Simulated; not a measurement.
Input for the program (plane-wave DFT, PAW):

```yaml
crystal:
  lattice:
    - [9.0, 0.0, 0.0]
    - [0.0, 9.3, 0.0]
    - [0.0, 0.0, 4.6250083092]
  atoms:
    - { symbol: Mn, position: [0.5, 0.5, 0.0], spin: 4.74 }
    - { symbol: Se, position: [0.5, 0.5, 0.465], spin: 0.5 }
basis:
  ecutwfc: 420
kpoints:
  mp_grid: { grid: [1, 1, 14] }
hamiltonian:
  xc: pbe
scf:
  occupations: { method: gaussian, width: 0.05 }
output:
  forces: true
  stress: true
  eigenvalues: true
  populations: true
  write_density: true
  write_potential: true
  elf: true
  volumetric_format: npy
magnetization:
  spin_polarized: true
relax:
  adjacent_minimum: "off"
  f_tol: 0.01
  max_steps: 45
  cell: { fix: [a, b, alpha, beta, gamma], stress_tol: 0.03 }
```

Launched with
```bash
dft run input.yaml --threads 2 --pin off --max-ram 5120MiB --backend cpu --events-out ev --progress --plain --runs-dir out
```

Method: DFT PBE, scalar-relativistic, plane waves, PAW.

From the run's log, abridged:

```
Pseudopotentials: kind: paw
Pseudopotential: Mn, paw, valence charge 15, recommended cutoff 420 eV (normal)
Pseudopotential: Se, paw, valence charge 16, recommended cutoff 420 eV (normal)
Functional definition: PBE
Crystal: 2 atoms, lattice volume = 387.113 Å³
Basis set: ecut = 420 eV, 7571 PW (Γ), exchange–correlation on 128×128×64 points (8 copies of the dense FFT grid, shifted against one another)
Bands: 23, of which v1, the nominal top of the filled ones, is band 16 counted from 1 (15 counted from 0)
Symmetry: 4 space group operations
Space group: Pmm2 (ITA 25), of the structure as read, at distance tolerance 7.3e-5 Å
Magnetic group: BNS 25.57 (UNI 155), of the structure as read, at distance tolerance 7.3e-5 Å
k-points: 8 of 14 (time reversal used)
Initial density: superposition of atomic densities (neutral atoms: chi_scale 0, normalization atom)
Starting moments: Σ|m| = 5.24 μB on 2 of 2 sites
Initial wavefunctions: pseudopotential atomic-orbital guess
Functional: x = pbe(κ = 0.804, μ = 0.21951497), c = pbe(β = 0.06672455)
SCF iter   1: F=—  HF=-9364.727382 eV  |F-HF|=—  |Δ(HF+E_count)|=         —  Δρ=1.07e-2 (↑6.31e-3 ↓1.07e-2) dr2=1.39e0  dr2_m=7.00e-2  M=5.000 μB ∫|m|=5.022 μB  β_m=0.30  ethr=3.10e-3  ⟨swp⟩=6.8  Hψ=1832  notcnv=0
Mixer restart at iter 1: flushing history
spin=Collinear: Resta preconditioning applied to the charge; magnetization (m = ρ↑ − ρ↓) channel mixes plain (no charge-response kernel on spin).
SCF iter   2: F=—  HF=-9365.705110 eV  |F-HF|=—  |Δ(HF+E_count)|=   9.78e-1  Δρ=7.26e-3 (↑2.76e-3 ↓7.26e-3) dr2=5.74e-1  dr2_m=4.44e-2  M=5.000 μB ∫|m|=5.027 μB  β_m=0.52  ethr=3.10e-3  ⟨swp⟩=2.1  Hψ=624  notcnv=0  defer=33
SCF iter   3: F=—  HF=-9366.598410 eV  |F-HF|=—  |Δ(HF+E_count)|=   8.93e-1  Δρ=3.27e-3 (↑2.22e-3 ↓3.27e-3) dr2=1.04e-1  dr2_m=5.69e-3  M=5.000 μB ∫|m|=5.040 μB  β_m=0.51  ethr=1.85e-3  ⟨swp⟩=2.6  Hψ=584  notcnv=0  defer=34
SCF iter   4: F=—  HF=-9366.651234 eV  |F-HF|=—  |Δ(HF+E_count)|=         —  Δρ=1.30e-3 (↑1.30e-3 ↓9.64e-4) dr2=7.05e-3  dr2_m=3.05e-3  M=5.000 μB ∫|m|=5.047 μB  β_m=0.51  ethr=3.37e-4  ⟨swp⟩=2.9  Hψ=728  notcnv=0  defer=34
SCF iter   5: F=—  HF=-9366.657003 eV  |F-HF|=—  |Δ(HF+E_count)|=   5.77e-3  Δρ=6.98e-4 (↑6.98e-4 ↓5.94e-4) dr2=2.05e-3  dr2_m=1.04e-3  M=5.000 μB ∫|m|=5.048 μB  β_m=0.76  ethr=2.27e-5  ⟨swp⟩=2.0  Hψ=478  notcnv=0  defer=34
SCF iter   6: F=—  HF=-9366.661137 eV  |F-HF|=—  |Δ(HF+E_count)|=   4.13e-3  Δρ=1.53e-4 (↑1.53e-4 ↓6.87e-5) dr2=9.67e-5  dr2_m=2.78e-5  M=5.000 μB ∫|m|=5.050 μB  β_m=0.78  ethr=6.60e-6  ⟨swp⟩=2.0  Hψ=558  notcnv=0  defer=34
SCF iter   7: F=—  HF=-9366.661030 eV  |F-HF|=—  |Δ(HF+E_count)|=   1.07e-4  Δρ=4.73e-5 (↑4.73e-5 ↓2.12e-5) dr2=8.21e-6  dr2_m=2.79e-6  M=5.000 μB ∫|m|=5.050 μB  β_m=0.80  ethr=3.12e-7  ⟨swp⟩=2.0  Hψ=576  notcnv=0  defer=34
SCF iter   8: F=—  HF=-9366.661028 eV  |F-HF|=—  |Δ(HF+E_count)|=   2.43e-6  Δρ=8.41e-6 (↑5.33e-6 ↓8.41e-6) dr2=1.27e-6  dr2_m=1.85e-8  M=5.000 μB ∫|m|=5.050 μB  β_m=0.69  ethr=2.65e-8  ⟨swp⟩=2.0  Hψ=576  notcnv=0  defer=34
SCF iter   9: F=—  HF=-9366.661028 eV  |F-HF|=—  |Δ(HF+E_count)|=   1.07e-8  Δρ=2.02e-6 (↑2.02e-6 ↓1.44e-6) dr2=1.36e-8  dr2_m=5.61e-9  M=5.000 μB ∫|m|=5.050 μB  β_m=0.80  ethr=4.11e-9  ⟨swp⟩=2.0  Hψ=576  notcnv=0  defer=34
SCF iter  10: F=-9366.661028 eV  HF=-9366.661028 eV  |F-HF|=4.04e-10  |Δ(HF+E_count)|=   2.61e-9  Δρ=5.46e-7 (↑5.46e-7 ↓4.65e-7) dr2=1.92e-9  dr2_m=4.93e-10  M=5.000 μB ∫|m|=5.050 μB  ethr=4.37e-11  ⟨swp⟩=12.3  Hψ=2598  notcnv=0
SCF 1 converged in 10 iterations: F = -9366.661028 eV  dr2 = 1.92e-9
relax step   1: F+E_penalty+E_count = -9366.66102754 eV  Δ(F+E_penalty+E_count) = +0.000e0 eV  max|allowed force component| = 2.598e0 eV/Å  Δτ_max = 0.0000 Å  P = +0.346 GPa  Ω = 387.113 Å³  fix = [a, b, alpha, beta, gamma]  reactions: a +0.011, b +0.008 GPa (10 SCF iters, dr2 threshold 1.00e-7 eV, accepted)
Crystal: 2 atoms, lattice volume = 387.049 Å³
Initial density: handed on by an earlier stage of this run
Starting moments: Σ|m| = 5.24 μB on 2 of 2 sites; this step starts from the density that it was given
Initial wavefunctions: those handed on with the density
SCF iter   1: F=—  HF=-9366.838745 eV  |F-HF|=—  |Δ(HF+E_count)|=         —  Δρ=2.66e-3 (↑1.84e-3 ↓2.66e-3) dr2=5.75e-2  dr2_m=1.26e-2  M=5.000 μB ∫|m|=5.046 μB  β_m=0.30  ethr=1.85e-4  ⟨swp⟩=1.0  Hψ=1712  notcnv=0
spin=Collinear: Resta preconditioning applied to the charge; magnetization (m = ρ↑ − ρ↓) channel mixes plain (no charge-response kernel on spin).
SCF iter   2: F=—  HF=-9366.830519 eV  |F-HF|=—  |Δ(HF+E_count)|=   8.23e-3  Δρ=1.69e-3 (↑1.37e-3 ↓1.69e-3) dr2=1.32e-2  dr2_m=6.70e-3  M=5.000 μB ∫|m|=5.046 μB  β_m=0.47  ethr=1.85e-4  ⟨swp⟩=2.1  Hψ=557  notcnv=0
SCF iter   3: F=—  HF=-9366.831984 eV  |F-HF|=—  |Δ(HF+E_count)|=   1.47e-3  Δρ=5.48e-4 (↑4.55e-4 ↓5.48e-4) dr2=4.54e-4  dr2_m=7.43e-4  M=5.000 μB ∫|m|=5.045 μB  β_m=0.60  ethr=4.25e-5  ⟨swp⟩=2.0  Hψ=568  notcnv=0
SCF iter   4: F=—  HF=-9366.832909 eV  |F-HF|=—  |Δ(HF+E_count)|=   9.25e-4  Δρ=3.54e-4 (↑3.54e-4 ↓1.22e-4) dr2=4.66e-4  dr2_m=1.04e-4  M=5.000 μB ∫|m|=5.045 μB  β_m=0.51  ethr=1.47e-6  ⟨swp⟩=2.0  Hψ=690  notcnv=0
SCF iter   5: F=—  HF=-9366.832770 eV  |F-HF|=—  |Δ(HF+E_count)|=   1.39e-4  Δρ=4.57e-5 (↑4.57e-5 ↓3.58e-5) dr2=3.78e-6  dr2_m=4.30e-6  M=5.000 μB ∫|m|=5.045 μB  β_m=0.70  ethr=1.47e-6  ⟨swp⟩=2.0  Hψ=545  notcnv=0
SCF iter   6: F=—  HF=-9366.832775 eV  |F-HF|=—  |Δ(HF+E_count)|=   4.81e-6  Δρ=1.01e-5 (↑1.01e-5 ↓7.45e-6) dr2=1.50e-7  dr2_m=2.48e-7  M=5.000 μB ∫|m|=5.044 μB  β_m=0.85  ethr=1.22e-8  ⟨swp⟩=2.9  Hψ=607  notcnv=0
SCF iter   7: F=-9366.832775 eV  HF=-9366.832775 eV  |F-HF|=2.30e-9  |Δ(HF+E_count)|=   1.36e-7  Δρ=1.53e-6 (↑1.53e-6 ↓1.21e-6) dr2=9.61e-9  dr2_m=3.85e-9  M=5.000 μB ∫|m|=5.044 μB  ethr=4.83e-10  ⟨swp⟩=7.6  Hψ=2358  notcnv=0
SCF 2 converged in 7 iterations: F = -9366.832775 eV  dr2 = 9.61e-9
relax step   2: F+E_penalty+E_count = -9366.83277488 eV  Δ(F+E_penalty+E_count) = -1.717e-1 eV  max|allowed force component| = 8.864e-1 eV/Å  Δτ_max = 0.0505 Å  P = +0.088 GPa  Ω = 387.049 Å³  energy of the carried Pulay correction = +1.639e-6 eV  fix = [a, b, alpha, beta, gamma]  reactions: a +0.011, b +0.008 GPa (7 SCF iters, dr2 threshold 2.00e-7 eV, accepted)
Crystal: 2 atoms, lattice volume = 387.063 Å³
SCF iter   1: F=—  HF=-9366.863422 eV  |F-HF|=—  |Δ(HF+E_count)|=         —  Δρ=1.52e-3 (↑1.08e-3 ↓1.52e-3) dr2=2.17e-2  dr2_m=4.06e-3  M=5.000 μB ∫|m|=5.043 μB  β_m=0.30  ethr=6.69e-5  ⟨swp⟩=1.1  Hψ=1588  notcnv=0
spin=Collinear: Resta preconditioning applied to the charge; magnetization (m = ρ↑ − ρ↓) channel mixes plain (no charge-response kernel on spin).
SCF iter   2: F=—  HF=-9366.859371 eV  |F-HF|=—  |Δ(HF+E_count)|=   4.05e-3  Δρ=9.74e-4 (↑7.59e-4 ↓9.74e-4) dr2=5.05e-3  dr2_m=2.09e-3  M=5.000 μB ∫|m|=5.043 μB  β_m=0.47  ethr=6.69e-5  ⟨swp⟩=2.0  Hψ=527  notcnv=0
SCF iter   3: F=—  HF=-9366.859332 eV  |F-HF|=—  |Δ(HF+E_count)|=   3.93e-5  Δρ=2.79e-4 (↑2.79e-4 ↓2.70e-4) dr2=5.71e-5  dr2_m=2.33e-4  M=5.000 μB ∫|m|=5.043 μB  β_m=0.69  ethr=1.63e-5  ⟨swp⟩=2.0  Hψ=497  notcnv=0
SCF iter   4: F=—  HF=-9366.859551 eV  |F-HF|=—  |Δ(HF+E_count)|=   2.19e-4  Δρ=3.86e-5 (↑1.77e-5 ↓3.86e-5) dr2=9.08e-6  dr2_m=1.27e-6  M=5.000 μB ∫|m|=5.043 μB  β_m=0.74  ethr=1.84e-7  ⟨swp⟩=2.0  Hψ=614  notcnv=0
SCF iter   5: F=—  HF=-9366.859561 eV  |F-HF|=—  |Δ(HF+E_count)|=   1.02e-5  Δρ=3.90e-5 (↑3.90e-5 ↓9.64e-6) dr2=2.49e-6  dr2_m=1.76e-6  M=5.000 μB ∫|m|=5.043 μB  β_m=0.67  ethr=2.93e-8  ⟨swp⟩=2.0  Hψ=616  notcnv=0
SCF iter   6: F=—  HF=-9366.859560 eV  |F-HF|=—  |Δ(HF+E_count)|=   1.30e-6  Δρ=1.00e-5 (↑5.53e-6 ↓1.00e-5) dr2=2.81e-7  dr2_m=1.94e-7  M=5.000 μB ∫|m|=5.043 μB  β_m=0.83  ethr=8.04e-9  ⟨swp⟩=2.0  Hψ=610  notcnv=0
SCF iter   7: F=—  HF=-9366.859561 eV  |F-HF|=—  |Δ(HF+E_count)|=   8.09e-7  Δρ=2.07e-6 (↑2.07e-6 ↓1.89e-6) dr2=5.14e-9  dr2_m=1.27e-8  M=5.000 μB ∫|m|=5.043 μB  β_m=0.92  ethr=9.05e-10  ⟨swp⟩=2.2  Hψ=566  notcnv=0
SCF iter   8: F=-9366.859561 eV  HF=-9366.859561 eV  |F-HF|=3.06e-9  |Δ(HF+E_count)|=   3.37e-8  Δρ=7.05e-7 (↑2.34e-7 ↓7.05e-7) dr2=2.93e-9  dr2_m=5.87e-10  M=5.000 μB ∫|m|=5.043 μB  ethr=1.66e-11  ⟨swp⟩=5.5  Hψ=1997  notcnv=0
SCF 3 converged in 8 iterations: F = -9366.859561 eV  dr2 = 2.93e-9
relax step   3: F+E_penalty+E_count = -9366.85956063 eV  Δ(F+E_penalty+E_count) = -2.679e-2 eV  max|allowed force component| = 3.632e-3 eV/Å  Δτ_max = 0.0304 Å  P = +0.045 GPa  Ω = 387.063 Å³  energy of the carried Pulay correction = +1.289e-6 eV  fix = [a, b, alpha, beta, gamma]  reactions: a +0.012, b +0.008 GPa (8 SCF iters, dr2 threshold 2.00e-7 eV, accepted)
Crystal: 2 atoms, lattice volume = 387.075 Å³
SCF iter   1: F=—  HF=-9366.859570 eV  |F-HF|=—  |Δ(HF+E_count)|=         —  Δρ=1.79e-6 (↑1.79e-6 ↓1.46e-6) dr2=2.10e-8  dr2_m=6.14e-9  M=5.000 μB ∫|m|=5.043 μB  β_m=0.65  ethr=3.02e-11  ⟨swp⟩=3.0  Hψ=1886  notcnv=0
spin=Collinear: Resta preconditioning applied to the charge; magnetization (m = ρ↑ − ρ↓) channel mixes plain (no charge-response kernel on spin).
SCF iter   2: F=-9366.859570 eV  HF=-9366.859570 eV  |F-HF|=1.21e-8  |Δ(HF+E_count)|=   1.86e-8  Δρ=1.45e-6 (↑5.42e-7 ↓1.45e-6) dr2=1.43e-8  dr2_m=1.66e-9  M=5.000 μB ∫|m|=5.043 μB  ethr=3.02e-11  ⟨swp⟩=5.0  Hψ=1876  notcnv=0
SCF 4 converged in 2 iterations: F = -9366.859570 eV  dr2 = 1.43e-8
relax step   4: F+E_penalty+E_count = -9366.85956957 eV  Δ(F+E_penalty+E_count) = -8.948e-6 eV  max|allowed force component| = 2.920e-3 eV/Å  Δτ_max = 0.0000 Å  P = +0.044 GPa  Ω = 387.075 Å³  energy of the carried Pulay correction = +9.624e-7 eV  fix = [a, b, alpha, beta, gamma]  reactions: a +0.012, b +0.008 GPa (2 SCF iters, dr2 threshold 3.31e-8 eV, accepted)
Crystal: 2 atoms, lattice volume = 387.923 Å³
SCF iter   1: F=—  HF=-9366.859770 eV  |F-HF|=—  |Δ(HF+E_count)|=         —  Δρ=9.08e-5 (↑9.08e-5 ↓5.99e-5) dr2=3.63e-5  dr2_m=1.22e-5  M=5.000 μB ∫|m|=5.044 μB  β_m=0.65  ethr=6.59e-8  ⟨swp⟩=3.0  Hψ=1850  notcnv=0
spin=Collinear: Resta preconditioning applied to the charge; magnetization (m = ρ↑ − ρ↓) channel mixes plain (no charge-response kernel on spin).
SCF iter   2: F=—  HF=-9366.859819 eV  |F-HF|=—  |Δ(HF+E_count)|=   4.96e-5  Δρ=3.21e-5 (↑1.87e-5 ↓3.21e-5) dr2=7.66e-6  dr2_m=1.11e-6  M=5.000 μB ∫|m|=5.043 μB  β_m=0.55  ethr=6.59e-8  ⟨swp⟩=2.0  Hψ=616  notcnv=0
SCF iter   3: F=—  HF=-9366.859834 eV  |F-HF|=—  |Δ(HF+E_count)|=   1.50e-5  Δρ=2.50e-5 (↑2.50e-5 ↓1.45e-5) dr2=1.56e-6  dr2_m=1.13e-6  M=5.000 μB ∫|m|=5.043 μB  β_m=0.60  ethr=2.47e-8  ⟨swp⟩=2.0  Hψ=557  notcnv=0
SCF iter   4: F=—  HF=-9366.859838 eV  |F-HF|=—  |Δ(HF+E_count)|=   4.14e-6  Δρ=8.72e-6 (↑4.19e-6 ↓8.72e-6) dr2=2.81e-7  dr2_m=1.17e-7  M=5.000 μB ∫|m|=5.043 μB  β_m=0.80  ethr=5.03e-9  ⟨swp⟩=2.0  Hψ=520  notcnv=0
SCF iter   5: F=—  HF=-9366.859839 eV  |F-HF|=—  |Δ(HF+E_count)|=   7.58e-7  Δρ=2.61e-6 (↑2.39e-6 ↓2.61e-6) dr2=1.12e-8  dr2_m=2.03e-8  M=5.000 μB ∫|m|=5.043 μB  β_m=0.90  ethr=9.07e-10  ⟨swp⟩=2.3  Hψ=584  notcnv=0
SCF iter   6: F=-9366.859839 eV  HF=-9366.859839 eV  |F-HF|=4.53e-9  |Δ(HF+E_count)|=   4.81e-8  Δρ=6.56e-7 (↑6.56e-7 ↓3.88e-7) dr2=4.49e-9  dr2_m=3.29e-10  M=5.000 μB ∫|m|=5.043 μB  ethr=3.60e-11  ⟨swp⟩=6.4  Hψ=2174  notcnv=0
SCF 5 converged in 6 iterations: F = -9366.859839 eV  dr2 = 4.49e-9
relax step   5: F+E_penalty+E_count = -9366.85983904 eV  Δ(F+E_penalty+E_count) = -2.695e-4 eV  max|allowed force component| = 3.875e-3 eV/Å  Δτ_max = 0.0000 Å  P = +0.006 GPa  Ω = 387.923 Å³  energy of the carried Pulay correction = -2.064e-5 eV  fix = [a, b, alpha, beta, gamma]  reactions: a +0.012, b +0.008 GPa (6 SCF iters, dr2 threshold 3.21e-8 eV, accepted)
Initial wavefunctions: pseudopotential atomic-orbital guess (no wavefunctions were taken with the density)
SCF iter   1: F=—  HF=-9366.858577 eV  |F-HF|=—  |Δ(HF+E_count)|=         —  Δρ=1.95e-5 (↑1.95e-5 ↓1.93e-5) dr2=1.79e-7  dr2_m=2.88e-9  M=5.000 μB ∫|m|=5.043 μB  β_m=0.65  ethr=5.75e-7  ⟨swp⟩=3.2  Hψ=2747  notcnv=0
spin=Collinear: Resta preconditioning applied to the charge; magnetization (m = ρ↑ − ρ↓) channel mixes plain (no charge-response kernel on spin).
SCF iter   2: F=—  HF=-9366.859603 eV  |F-HF|=—  |Δ(HF+E_count)|=   1.03e-3  Δρ=6.92e-6 (↑6.92e-6 ↓6.79e-6) dr2=2.36e-8  dr2_m=7.58e-10  M=5.000 μB ∫|m|=5.043 μB  β_m=0.53  ethr=5.78e-10  ⟨swp⟩=3.3  Hψ=759  notcnv=0
SCF iter   3: F=—  HF=-9366.859778 eV  |F-HF|=—  |Δ(HF+E_count)|=   1.74e-4  Δρ=3.25e-6 (↑3.25e-6 ↓3.20e-6) dr2=6.68e-9  dr2_m=1.48e-10  M=5.000 μB ∫|m|=5.043 μB  β_m=0.63  ethr=7.61e-11  ⟨swp⟩=3.4  Hψ=636  notcnv=0
SCF iter   4: F=—  HF=-9366.859844 eV  |F-HF|=—  |Δ(HF+E_count)|=   6.66e-5  Δρ=1.12e-6 (↑1.12e-6 ↓1.07e-6) dr2=3.02e-9  dr2_m=5.48e-11  M=5.000 μB ∫|m|=5.043 μB  β_m=0.82  ethr=2.16e-11  ⟨swp⟩=3.0  Hψ=516  notcnv=0
SCF iter   5: F=—  HF=-9366.859857 eV  |F-HF|=—  |Δ(HF+E_count)|=   1.25e-5  Δρ=3.16e-7 (↑3.16e-7 ↓2.38e-7) dr2=4.91e-10  dr2_m=3.85e-11  M=5.000 μB ∫|m|=5.043 μB  β_m=0.77  ethr=9.75e-12  ⟨swp⟩=3.9  Hψ=697  notcnv=0
SCF iter   6: F=—  HF=-9366.859857 eV  |F-HF|=—  |Δ(HF+E_count)|=   1.62e-7  Δρ=9.32e-8 (↑7.62e-8 ↓9.32e-8) dr2=5.60e-11  dr2_m=1.08e-11  M=5.000 μB ∫|m|=5.043 μB  β_m=0.78  ethr=1.58e-12  ⟨swp⟩=3.1  Hψ=690  notcnv=0
SCF iter   7: F=—  HF=-9366.859857 eV  |F-HF|=—  |Δ(HF+E_count)|=   1.48e-9  Δρ=3.45e-8 (↑3.45e-8 ↓2.68e-8) dr2=7.94e-12  dr2_m=1.51e-12  M=5.000 μB ∫|m|=5.043 μB  β_m=0.89  ethr=1.00e-12  ⟨swp⟩=2.2  Hψ=475  notcnv=0
SCF iter   8: F=-9366.859857 eV  HF=-9366.859857 eV  |F-HF|=2.18e-11  |Δ(HF+E_count)|=   3.08e-9  Δρ=8.81e-9 (↑6.62e-9 ↓8.81e-9) dr2=1.55e-12  dr2_m=1.84e-14  M=5.000 μB ∫|m|=5.043 μB  ethr=1.00e-12  ⟨swp⟩=5.1  Hψ=1632  notcnv=0
SCF 6 converged in 8 iterations: F = -9366.859857 eV  dr2 = 1.55e-12
WARN: The output density's exchange-correlation potential varies sharply where the density is thin. Do not read a vacuum level from v_tot or v_xc, or from such a field of the output density. On a cell that repeats whose density bears no net charge and no dipole along the vacuum's axis use v_es (v_loc + v_h of the components); under efield.dipole_correction with no amplitude use v_es + v_field, which holds any external_charges[].barrier, or the levels of the report's work_function block, which leave it out; under a non-zero efield.amplitude the vacuum is tilted and has no level; on a cell that repeats and bears such a dipole with no correction it is tilted too, and efield.dipole_correction wi ...
SCF converged after 8 iterations
Magnetization: 5.0000 μB (18.0000 up, 13.0000 down)
Absolute magnetization: 5.0424 μB (∫|ρ↑−ρ↓|, with the PAW one-centre terms)
Spin contamination: 0.0149 ħ² per cell (⟨S²⟩ above its minimum at these occupations)
Per-site moments (μB) at R_I (Å): [(4.01919261, 0.95578620), (0.07353343, 0.95578620)]
Free energy (F): -9366.859857 eV
Harris-Foulkes:  -9366.859857 eV  (|F-HF|=2.18e-11)
Internal energy: -9366.859857 eV  (E = F + TS)
E sigma→0 (E₀):  -9366.859857 eV
Fermi energy:    -2.920290 eV
--- Per-component energies (eV) ---
  E_band       = -1066.632465
  E_kinetic    = 416.538910
  E_local      = -10883.817186  (includes V_loc(G=0)·N_el)
  E_nonlocal   = -343.897447
  E_hartree    = 5035.694179
  E_xc         = -213.317633
  E_vxc        = -237.356414  (∫ρ·V_xc dr)
  E_paw        = -3217.909321  (= ΣΔE_a)
  E_vpaw       = -89.488035  (= ΣTr[D̂ρ^β])
  E_aug_tail   = -0.000600  (compensation charges beyond the density's cutoff)
  E_ewald      = -160.150759
  E_smearing   =  0.000000  (= −TS)
--- Forces (eV/Å), atoms counted from 1 ---
  atom   1  Mn     0.00000000     0.00000000    -0.00394640
  atom   2  Se     0.00000000     0.00000000     0.00394625
--- Stress (GPa, compression-positive) ---
        0.011570       0.000000       0.000000
        0.000000       0.008081       0.000000
        0.000000       0.000000      -0.002932
  P = ⅓ Tr σ = 0.0056 GPa (0.056 kbar)
--- Band table (eV; the first three rows and the last of 16) ---
  k-point 0 ↑: bands = ["-85.1457", "-54.0088", "-54.0088", "-53.6961", "-49.8371", "-49.8037", "-49.8036", "-49.7618", "-49.7618", "-15.4751", "-6.3551", "-6.3550", "-6.2628", "-6.2628", "-5.9529", "-5.6816", "-4.7573", "-4.7565", "-1.8412", "0.9644", "1.5598", "1.6207", "1.8470"]
  k-point 1 ↑: bands = ["-85.1457", "-54.0088", "-54.0088", "-53.6965", "-49.8366", "-49.8037", "-49.8035", "-49.7618", "-49.7618", "-15.4557", "-6.3547", "-6.3547", "-6.3086", "-6.3085", "-6.2584", "-5.5533", "-4.6792", "-4.6785", "-1.6014", "1.0121", "1.5168", "1.5719", "1.8818"]
  k-point 2 ↑: bands = ["-85.1457", "-54.0089", "-54.0088", "-53.6976", "-49.8353", "-49.8037", "-49.8035", "-49.7618", "-49.7618", "-15.4001", "-6.7908", "-6.4198", "-6.4197", "-6.3536", "-6.3536", "-5.4529", "-4.4734", "-4.4726", "-0.9919", "1.1640", "1.3683", "1.4084", "1.9862"]
  k-point 7 ↓: bands = ["-80.5478", "-49.9065", "-49.7999", "-49.7997", "-49.7281", "-49.7281", "-49.3953", "-49.3953", "-49.2987", "-14.8676", "-7.6410", "-4.9322", "-4.9318", "-2.1450", "-2.0947", "-2.0940", "-0.9531", "-0.9527", "0.9862", "0.9998", "2.1319", "2.7150", "3.6456"]
--- Relaxed structure (5 steps of the walk, 5 accepted, 1 SCFs on fresh bases) ---
  F+E_penalty+E_count = -9366.85985661 eV   max|allowed force component| = 3.946e-3 eV/Å   (the final SCF, on the basis selected at the relaxed cell)
  cell:  # Å, volume = 387.9231 Å³
    - [9.0, 0.0, 0.0]
    - [0.0, 9.3, 0.0]
    - [0.0, 0.0, 4.63468484]
  atoms:
    - { symbol: Mn, position: [0.5, 0.5, -0.01746925] }
    - { symbol: Se, position: [0.5, 0.5, 0.48246925] }
--- Löwdin populations: 2 sites ---
  site symbol q [e]    m [muB]
     0     Mn     13.9485     4.6565
     1     Se     16.9290     0.2893
  spilling = 0.003952 (of n_electrons = 31.000000)
```

The relaxation met its thresholds.

It took 40 s on 2 threads of Intel(R) Xeon(R) Platinum 8259CL CPU @ 2.50GHz (Skylake/Cascade Lake) (shared host), peak memory 0.7 GiB.

The cell holds one magnetic atom, so it can only be ferromagnetic; an antiferromagnetic order may lie lower.